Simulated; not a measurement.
# LaZn: pressure up to the limit of the methods

Aim: compress LaZn step by step, far beyond the usual range, and follow pressure and electronic structure. Methods of the runs shown: LAPW, norm-conserving and crystal datasets. Companion runs by PAW are cited. Its runs: the reference run (LAPW); volume scaled by 1 (norm-conserving); volume scaled by 0.65 (LAPW); volume scaled by 0.6 (LAPW); volume scaled by 0.45 (LAPW and crystal datasets).

Method: DFT PBE, with the methods named in each step.

## Step 1: The starting structure

It takes space group Pm-3m (No. 221, cubic). The conventional cell has a = 3.750 Å, b = 3.750 Å, c = 3.750 Å, α = 90.00°, β = 90.00°, γ = 90.00°. La (site symmetry m-3m) has 8 Zn at 3.25 Å as nearest neighbours. Around Zn (site symmetry m-3m) lie 8 La at 3.25 Å.

Coordinates:

```
CELL_PARAMETERS angstrom
3.75000 0.00000 0.00000
0.00000 3.75000 0.00000
0.00000 0.00000 3.75000
ATOMIC_POSITIONS crystal
La 0.50000 0.50000 0.50000
Zn 0.00000 0.00000 0.00000
```

Whether this phase is the stable one at these pressures isn't tested.

Atoms are numbered in the order of the input: La1, Zn2.

## Step 2: The reference volume, LAPW

Input file input.yaml:

```yaml
crystal:
  lattice:
    - [3.75, 0.0, 0.0]
    - [0.0, 3.75, 0.0]
    - [0.0, 0.0, 3.75]
  atoms:
    - { symbol: La, position: [0.5, 0.5, 0.5] }
    - { symbol: Zn, position: [0.0, 0.0, 0.0] }
kpoints:
  mp_grid: { grid: [10, 10, 10] }
  band_path:
    path:
      - [0.0, 0.0, 0.0]
      - [0.0, 0.5, 0.0]
      - [0.5, 0.5, 0.0]
      - [0.0, 0.0, 0.0]
      - [0.5, 0.5, 0.5]
      - [0.0, 0.5, 0.0]
      - [0.5, 0.5, 0.5]
      - [0.5, 0.5, 0.0]
    npoints: 14
scf:
  occupations: { method: fermi_dirac, width: 0.05 }
hamiltonian:
  xc: pbe
  pseudopotentials: { kind: all_electron, lapw: { basis_error: 0.001 } }
output:
  forces: true
  stress: true
  eigenvalues: true
  populations: true
```

Launch:

```sh
$ dft run input.yaml --threads 1 --pin off --max-ram 2048MiB --backend cpu --events-out ev --progress --plain --runs-dir out
```

What it wrote:

```text
La: projections on atomic orbitals take those of the free atom 1s2 2s2 2p6 3s2 3p6 3d10 4s2 4p6 4d10 4f0 5s2 5p6 5d1 6s2, of charge +0.00 (hamiltonian.pseudopotentials.projection_atoms)
Zn: projections on atomic orbitals take those of the free atom 1s2 2s2 2p6 3s2 3p6 3d10 4s2, of charge +0.00 (hamiltonian.pseudopotentials.projection_atoms)
LAPW: plane waves up to 6.489 Å⁻¹, error target 1.0e-3 eV per atom; small_component_spin mean_spin; Zn in spheres of 1.633 Å, 20 of its electrons in bands, Dirac shells []; La in spheres of 1.614 Å, 29 of its electrons in bands, Dirac shells []
Engine: dft
Pseudopotentials: kind: all_electron
Pseudopotential: La, LAPW, valence charge 29, Koelling and Harmon's equation, gaussian nucleus
Pseudopotential: Zn, LAPW, valence charge 20, Koelling and Harmon's equation, gaussian nucleus
Functional definition: PBE
  parameter kappa = 0.804
  parameter beta = 0.06672455060314922
  exchange = pbe_x(kappa = kappa, mu = beta*pi^2/3)
  correlation = pbe_c(beta = beta)
Crystal: 2 atoms, lattice volume = 52.734 Å³
Basis set: ecut = 160.41953452117286 eV, 251 PW (Γ), exchange–correlation at level 2
Bands: 30, of which v1, the nominal top of the filled ones, is band 25 counted from 1 (24 counted from 0)
Symmetry: 48 space group operations
Space group: Pm-3m (ITA 221), of the structure as read, at distance tolerance 3.8e-5 Å
k-points: 56 of 1000
Non-local potential: La, projectors of the file, none
Non-local potential: Zn, projectors of the file, none
Initial density: superposition of atomic densities (chi_scale 0.1, normalization cell, long waves kept (reshape's long-wave potential 0.00 eV rms))
Initial wavefunctions: plane waves of lowest kinetic energy (no species holds an atomic orbital)
Functional: x = pbe(κ = 0.804, μ = 0.2195149727645171), c = pbe(β = 0.06672455060314922)
iter 1 solved again at ethr=2.09e-4 eV; its pass at ethr=1.00e-1 eV (dr2=1.02e-1 eV) is discarded
SCF iter   1: F=—  HF=-279982.149917 eV  |F-HF|=—  |Δ(HF+E_count)|=         —  Δρ=1.01e-2  dr2=1.02e-1  ethr=2.09e-4  ⟨swp⟩=2.9  Hψ=10976  notcnv=0
preconditioner: auto → Kerker (q_TF=auto, 2.695 Å⁻¹)  [metal: Δε(μ)=0.051 eV  Ē_g=9.044 eV  σ=0.050 eV  W_gap=0.24  n_scr=18 (ndim 8)  ℏωp=23.4 eV  f_vac=0.000  D(μ)=1.78/eV (n_scr^D=18)]
SCF iter   2: F=—  HF=-279982.069386 eV  |F-HF|=—  |Δ(HF+E_count)|=   8.05e-2  Δρ=4.05e-3  dr2=1.57e-2  ethr=2.09e-4  ⟨swp⟩=3.0  Hψ=6143  notcnv=0
SCF iter   3: F=—  HF=-279981.865974 eV  |F-HF|=—  |Δ(HF+E_count)|=   2.03e-1  Δρ=3.22e-3  dr2=5.52e-3  ethr=3.21e-5  ⟨swp⟩=3.0  Hψ=5903  notcnv=0
SCF iter   4: F=—  HF=-279981.862637 eV  |F-HF|=—  |Δ(HF+E_count)|=   3.34e-3  Δρ=2.04e-3  dr2=2.48e-3  ethr=1.13e-5  ⟨swp⟩=2.2  Hψ=5393  notcnv=0
SCF iter   5: F=—  HF=-279981.863350 eV  |F-HF|=—  |Δ(HF+E_count)|=   7.14e-4  Δρ=9.45e-4  dr2=7.68e-4  ethr=5.07e-6  ⟨swp⟩=2.0  Hψ=5379  notcnv=0
iter 6 solved again at ethr=5.43e-8 eV; its pass at ethr=1.57e-6 eV (dr2=2.66e-5 eV) is discarded
SCF iter   6: F=—  HF=-279981.863159 eV  |F-HF|=—  |Δ(HF+E_count)|=   1.92e-4  Δρ=1.98e-4  dr2=2.66e-5  ethr=5.43e-8  ⟨swp⟩=2.0  Hψ=8823  notcnv=0
SCF iter   7: F=—  HF=-279981.863199 eV  |F-HF|=—  |Δ(HF+E_count)|=   4.03e-5  Δρ=1.04e-4  dr2=1.04e-5  ethr=5.42e-8  ⟨swp⟩=3.0  Hψ=5678  notcnv=0
SCF iter   8: F=—  HF=-279981.863155 eV  |F-HF|=—  |Δ(HF+E_count)|=   4.35e-5  Δρ=3.29e-5  dr2=8.82e-7  ethr=2.12e-8  ⟨swp⟩=3.0  Hψ=5622  notcnv=0
SCF iter   9: F=—  HF=-279981.863157 eV  |F-HF|=—  |Δ(HF+E_count)|=   1.60e-6  Δρ=1.35e-5  dr2=1.48e-7  ethr=1.80e-9  ⟨swp⟩=3.0  Hψ=5666  notcnv=0
SCF iter  10: F=-279981.863157 eV  HF=-279981.863157 eV  |F-HF|=3.53e-8  |Δ(HF+E_count)|=   1.44e-8  Δρ=4.35e-6  dr2=2.15e-8  ethr=3.01e-10  ⟨swp⟩=2.0  Hψ=5379  notcnv=0
SCF 1 converged in 10 iterations: F = -279981.863157 eV  dr2 = 2.15e-8
NSCF: frozen V_eff on 99 k-points
SCF converged after 10 iterations
Free energy (F): -279981.863157 eV
Harris-Foulkes:  -279981.863157 eV  (|F-HF|=3.53e-8)
Internal energy: -279981.844902 eV  (E = F + TS)
E sigma→0 (E₀):  -279981.854029 eV
Entropy (-TS):   -0.018255 eV (-9.128 meV/atom)
Fermi energy:    13.735933 eV
--- Per-component energies (eV) ---
  E_band       = -2954.351243
  E_kinetic    = 296601.967879
  E_xc         = -7500.198056
  E_electrostatic = -569083.614725  (all electrons and nuclei)
  E_smearing   = -0.018255  (= −TS)
  E_closure    = 0.000000  (closes the sum)
  E_atoms      = -279975.271326  (free atoms, spherical and without spin; not in F)
  Σ components = -279981.863157   (vs F -279981.863157, Δ=0.00e0)
  Basis errors (estimates in eV, not in F): energy 2.5e-4 per atom: plane waves 2.3e-4 (1.2e-4 summed), levels above the bands 4.7e-18, relativity 1.1e-8, radial functions 1.9e-5, core shells 6.0e-12; eigenvalues (radial functions only) 1.6e-6; not estimated: angular momenta, meshes, grids; target (lapw.basis_error) 1.0e-3; muffin-tin radii Zn 1.633 Å, La 1.614 Å
--- Forces (eV/Å), atoms counted from 1 ---
  atom   1  La     0.00000000    -0.00000000    -0.00000000
  atom   2  Zn     0.00000000     0.00000000     0.00000000
  max |Σ_I F_I| component: 1.63e-30 eV/Å
--- Stress (GPa, compression-positive) ---
        0.552889       0.000000       0.000000
        0.000000       0.552889      -0.000000
        0.000000      -0.000000       0.552889
  P = ⅓ Tr σ = 0.5529 GPa (5.529 kbar)
--- Band table (eV; the first three rows and the last of 56) ---
  k-point 0: bands = ["-245.8829", "-179.4643", "-179.4643", "-179.4643", "-112.2370", "-83.4510", "-83.4510", "-83.4486", "-83.4486", "-83.4486", "-66.3906", "-66.3906", "-66.3906", "-19.0946", "-2.4590", "-2.4590", "-2.4590", "6.7035", "6.7035", "6.8454", "6.8454", "6.8454", "7.6720", "13.3165", "13.3165", "15.4228", "15.4228", "15.4228", "15.5646", "15.5646"]
  k-point 1: bands = ["-245.8829", "-179.4643", "-179.4643", "-179.4643", "-112.2370", "-83.4510", "-83.4510", "-83.4486", "-83.4486", "-83.4485", "-66.3907", "-66.3906", "-66.3906", "-19.0881", "-2.5464", "-2.4519", "-2.4519", "6.7080", "6.7216", "6.8455", "6.8455", "6.8465", "7.8333", "13.3547", "13.3991", "15.3306", "15.4086", "15.4086", "15.5459", "15.5706"]
  k-point 2: bands = ["-245.8829", "-179.4643", "-179.4643", "-179.4643", "-112.2370", "-83.4510", "-83.4510", "-83.4486", "-83.4486", "-83.4485", "-66.3907", "-66.3906", "-66.3906", "-19.0711", "-2.7660", "-2.4332", "-2.4332", "6.7198", "6.7678", "6.8458", "6.8458", "6.8494", "8.2820", "13.4113", "13.4618", "15.1627", "15.3463", "15.3463", "15.4910", "15.5885"]
  k-point 55: bands = ["-245.8829", "-179.4643", "-179.4643", "-179.4643", "-112.2370", "-83.4510", "-83.4510", "-83.4486", "-83.4486", "-83.4486", "-66.3907", "-66.3907", "-66.3907", "-18.8977", "-3.0225", "-3.0225", "-3.0225", "6.8441", "6.8441", "6.8441", "6.9590", "6.9590", "11.6209", "11.6209", "11.6209", "12.1075", "15.5927", "15.5927", "15.5927", "15.8491"]
--- Löwdin populations: 2 sites ---
  site symbol       q [e]
     0     La     57.6822
     1     Zn     29.0567
  spilling = 0.003001 (of n_electrons = 87.000000)
```

Wall time 23 s (1 thread of Arm Neoverse V1, shared host); peak memory 0.35 GiB.

In short: pressure 0.55 GPa; no gap.

Levels at the path's labelled points, in eV from the Fermi level:

| point | band 22 | band 23 | band 24 | band 25 | band 26 | band 27 | band 28 |
| --- | --- | --- | --- | --- | --- | --- | --- |
| Γ | -6.89 | -6.06 | -0.42 | -0.42 | 1.69 | 1.69 | 1.69 |
| X | -6.85 | -3.33 | -2.57 | 0.08 | 1.14 | 1.14 | 1.54 |
| M | -6.78 | -4.24 | 0.32 | 0.46 | 0.46 | 1.66 | 1.81 |
| Γ | -6.89 | -6.06 | -0.42 | -0.42 | 1.69 | 1.69 | 1.69 |
| R | -6.78 | -2.12 | -2.12 | -2.12 | -1.63 | 1.86 | 1.86 |
| X | -6.85 | -3.33 | -2.57 | 0.08 | 1.14 | 1.14 | 1.54 |
| R | -6.78 | -2.12 | -2.12 | -2.12 | -1.63 | 1.86 | 1.86 |
| M | -6.78 | -4.24 | 0.32 | 0.46 | 0.46 | 1.66 | 1.81 |

## Step 3: Volume scaled by 1, norm-conserving

Input file input.yaml:

```yaml
crystal:
  lattice:
    - [3.75, 0.0, 0.0]
    - [0.0, 3.75, 0.0]
    - [0.0, 0.0, 3.75]
  atoms:
    - { symbol: La, position: [0.5, 0.5, 0.5] }
    - { symbol: Zn, position: [0.0, 0.0, 0.0] }
kpoints:
  mp_grid: { grid: [10, 10, 10] }
scf:
  occupations: { method: fermi_dirac, width: 0.05 }
hamiltonian:
  xc: pbe
  pseudopotentials: { kind: nc }
output:
  forces: true
  stress: true
  eigenvalues: true
  populations: true
```

Launch:

```sh
$ dft run input.yaml --threads 1 --pin off --max-ram 2048MiB --backend cpu --events-out ev --progress --plain --runs-dir out
```

What it wrote, cut to the lines that bear on the results:

```text
La: projections on atomic orbitals take those of the free atom [Kr 4d10] 4f0 5s2 5p6 5d1 6s2, of charge +0.00 (hamiltonian.pseudopotentials.projection_atoms)
[...]
Pseudopotentials: kind: nc
Pseudopotential: La, nc, valence charge 11, recommended cutoff 1496.626244 eV (normal), La.nc.paw
Pseudopotential: Zn, nc, valence charge 20, recommended cutoff 1142.878222 eV (normal), Zn.nc.paw
[... 1 set-up line as earlier in the session ...]
[...]
Crystal: 2 atoms, lattice volume = 52.734 Å³
Basis set: ecut = 1496.626244 eV, 6931 PW (Γ), exchange–correlation on 96×96×96 points (8 copies of the dense FFT grid, shifted against one another)
Bands: 20, of which v1, the nominal top of the filled ones, is band 16 counted from 1 (15 counted from 0)
[... 2 set-up lines as earlier in the session ...]
k-points: 56 of 1000
[...]
SCF converged after 8 iterations
Free energy (F): -6642.956652 eV
[...]
E sigma→0 (E₀):  -6642.947458 eV
Entropy (-TS):   -0.018388 eV (-9.194 meV/atom)
Fermi energy:    12.058623 eV
[...]
--- Forces (eV/Å), atoms counted from 1 ---
  atom   1  La     0.00000000     0.00000000    -0.00000000
  atom   2  Zn    -0.00000000     0.00000000     0.00000000
[...]
--- Stress (GPa, compression-positive) ---
        0.523588      -0.000000       0.000000
        0.000000       0.523588       0.000000
       -0.000000       0.000000       0.523588
  P = ⅓ Tr σ = 0.5236 GPa (5.236 kbar)
--- Band table (eV; the first three rows and the last of 56) ---
  k-point 0: bands = ["-113.8972", "-68.0455", "-68.0455", "-68.0455", "-20.7665", "-4.1282", "-4.1282", "-4.1282", "5.0663", "5.0663", "5.2033", "5.2033", "5.2033", "5.9935", "11.6443", "11.6443", "13.7141", "13.7141", "13.7141", "13.8422"]
[...]
--- Löwdin populations: 2 sites ---
  site symbol       q [e]
     0     La     11.6766
     1     Zn     19.0552
  spilling = 0.008653 (of n_electrons = 31.000000)
```

It took 24 s on 1 thread of Arm Neoverse V1, shared host; peak memory 0.52 GiB.

This run gives: pressure 0.52 GPa; no gap.

## Step 4: Volume scaled by 0.65, LAPW

Input file input.yaml:

```yaml
crystal:
  lattice:
    - [3.248396645, 0.0, 0.0]
    - [0.0, 3.248396645, 0.0]
    - [0.0, 0.0, 3.248396645]
  atoms:
    - { symbol: La, position: [0.5, 0.5, 0.5] }
    - { symbol: Zn, position: [0.0, 0.0, 0.0] }
kpoints:
  mp_grid: { grid: [10, 10, 10] }
  band_path:
    path:
      - [0.0, 0.0, 0.0]
      - [0.0, 0.5, 0.0]
      - [0.5, 0.5, 0.0]
      - [0.0, 0.0, 0.0]
      - [0.5, 0.5, 0.5]
      - [0.0, 0.5, 0.0]
      - [0.5, 0.5, 0.5]
      - [0.5, 0.5, 0.0]
    npoints: 6
scf:
  occupations: { method: fermi_dirac, width: 0.05 }
hamiltonian:
  xc: pbe
  pseudopotentials: { kind: all_electron, lapw: { basis_error: 0.001 } }
output:
  forces: true
  stress: true
  eigenvalues: true
  populations: true
```

Launch:

```sh
$ dft run input.yaml --threads 1 --pin off --max-ram 2048MiB --backend cpu --events-out ev --progress --plain --runs-dir out
```

What it wrote, cut to the lines that bear on the results:

```text
La: projections on atomic orbitals take those of the free atom 1s2 2s2 2p6 3s2 3p6 3d10 4s2 4p6 4d10 4f0 5s2 5p6 5d1 6s2, of charge +0.00 (hamiltonian.pseudopotentials.projection_atoms)
Zn: projections on atomic orbitals take those of the free atom 1s2 2s2 2p6 3s2 3p6 3d10 4s2, of charge +0.00 (hamiltonian.pseudopotentials.projection_atoms)
LAPW: plane waves up to 7.663 Å⁻¹, error target 1.0e-3 eV per atom; small_component_spin mean_spin; Zn in spheres of 1.429 Å, 20 of its electrons in bands, Dirac shells []; La in spheres of 1.385 Å, 29 of its electrons in bands, Dirac shells []
[...]
[... 4 set-up lines as earlier in the session ...]
[...]
Crystal: 2 atoms, lattice volume = 34.277 Å³
[...]
SCF iter  10: F=-279979.838720 eV  HF=-279979.838720 eV  |F-HF|=3.89e-8  |Δ(HF+E_count)|=   1.59e-7  Δρ=6.16e-6  dr2=1.55e-8  ethr=5.26e-10  ⟨swp⟩=2.4  Hψ=5122  notcnv=0
[...]
NSCF: frozen V_eff on 43 k-points
SCF converged after 10 iterations
Free energy (F): -279979.838720 eV
[...]
E sigma→0 (E₀):  -279979.832697 eV
Entropy (-TS):   -0.012046 eV (-6.023 meV/atom)
Fermi energy:    22.083947 eV
[...]
--- Forces (eV/Å), atoms counted from 1 ---
  atom   1  La     0.00000000    -0.00000000     0.00000000
  atom   2  Zn    -0.00000000     0.00000000     0.00000000
[...]
--- Stress (GPa, compression-positive) ---
       48.792919       0.000000      -0.000000
        0.000000      48.792919       0.000000
       -0.000000       0.000000      48.792919
  P = ⅓ Tr σ = 48.7929 GPa (487.929 kbar)
--- Band table (eV; the first three rows and the last of 56) ---
[...]
--- Löwdin populations: 2 sites ---
  site symbol       q [e]
     0     La     58.1033
     1     Zn     28.7302
  spilling = 0.001914 (of n_electrons = 87.000000)
```

Run time: 20 s. Hardware: 1 thread of Arm Neoverse V1, shared host; peak memory 0.36 GiB.

In short: pressure 48.79 GPa; no gap.

## Step 5: Volume scaled by 0.6, LAPW

input.yaml, as its differences from that of step 4:

```diff
@@ -2,5 +2,5 @@
   lattice:
-    - [3.248396645, 0.0, 0.0]
-    - [0.0, 3.248396645, 0.0]
-    - [0.0, 0.0, 3.248396645]
+    - [3.1628724949, 0.0, 0.0]
+    - [0.0, 3.1628724949, 0.0]
+    - [0.0, 0.0, 3.1628724949]
   atoms:
```

Launch:

```sh
$ dft run input.yaml --threads 1 --pin off --max-ram 2048MiB --backend cpu --events-out ev --progress --plain --runs-dir out
```

What it wrote, cut to the lines that bear on the results:

```text
La: projections on atomic orbitals take those of the free atom 1s2 2s2 2p6 3s2 3p6 3d10 4s2 4p6 4d10 4f0 5s2 5p6 5d1 6s2, of charge +0.00 (hamiltonian.pseudopotentials.projection_atoms)
Zn: projections on atomic orbitals take those of the free atom 1s2 2s2 2p6 3s2 3p6 3d10 4s2, of charge +0.00 (hamiltonian.pseudopotentials.projection_atoms)
LAPW: plane waves up to 7.930 Å⁻¹, error target 1.0e-3 eV per atom; small_component_spin mean_spin; Zn in spheres of 1.389 Å, 20 of its electrons in bands, Dirac shells []; La in spheres of 1.350 Å, 29 of its electrons in bands, Dirac shells []
[...]
[... 4 set-up lines as earlier in the session ...]
[...]
Crystal: 2 atoms, lattice volume = 31.641 Å³
[...]
SCF iter  10: F=-279978.892122 eV  HF=-279978.892122 eV  |F-HF|=1.02e-7  |Δ(HF+E_count)|=   1.40e-6  Δρ=7.60e-6  dr2=2.98e-8  ethr=1.89e-9  ⟨swp⟩=2.3  Hψ=5109  notcnv=0
[...]
NSCF: frozen V_eff on 43 k-points
SCF converged after 10 iterations
Free energy (F): -279978.892122 eV
[...]
E sigma→0 (E₀):  -279978.886973 eV
Entropy (-TS):   -0.010299 eV (-5.150 meV/atom)
Fermi energy:    24.073562 eV
[...]
--- Forces (eV/Å), atoms counted from 1 ---
  atom   1  La     0.00000000    -0.00000000     0.00000000
  atom   2  Zn    -0.00000000    -0.00000000     0.00000000
[...]
--- Stress (GPa, compression-positive) ---
       67.240326       0.000000       0.000000
        0.000000      67.240326       0.000000
        0.000000       0.000000      67.240326
  P = ⅓ Tr σ = 67.2403 GPa (672.403 kbar)
--- Band table (eV; the first three rows and the last of 56) ---
[...]
--- Löwdin populations: 2 sites ---
  site symbol       q [e]
     0     La     58.1807
     1     Zn     28.6605
  spilling = 0.001826 (of n_electrons = 87.000000)
```

Run time: 22 s. Hardware: 1 thread of Arm Neoverse V1, shared host; peak memory 0.37 GiB.

This run gives: pressure 67.24 GPa; no gap.

[end of part 1 of 2]
